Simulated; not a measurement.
Crystal: ZrO2.

```
CELL_PARAMETERS angstrom
5.14870 0.00000 0.00000
0.00000 5.20230 0.00000
-0.84776 0.00000 5.25516
ATOMIC_POSITIONS crystal
Zr 0.27620 0.46030 0.70900
Zr 0.72380 0.96030 0.79100
Zr 0.72380 0.53970 0.29100
Zr 0.27620 0.03970 0.20900
O 0.06940 0.16850 0.84630
O 0.93060 0.66850 0.65370
O 0.93060 0.83150 0.15370
O 0.06940 0.33150 0.34630
O 0.44900 0.74410 0.97920
O 0.55100 0.24410 0.52080
O 0.55100 0.25590 0.02080
O 0.44900 0.75590 0.47920
```

Program: an electronic-structure code. Alike in all runs: potentials or basis built-in PAW; no spin polarisation; cell as given; k mesh 5 × 5 × 5. Hardware: 4 threads of Intel(R) Xeon(R) Processor @ 2.70GHz (shared host).

Question: Order these runs on this cell by their wall time, lowest first.
A. task band structure; level r2SCAN; cutoff (eV) 500; smearing fermi-dirac 0.05 eV; points for each segment of the path 10
B. task band structure; level PBE; cutoff (eV) 420; smearing fermi-dirac 0.05 eV; points for each segment of the path 10
C. task single point; level PBE; cutoff (eV) 420; smearing gaussian 0.011 eV

Answer: C (7 s), B (21 s), A (51 s).
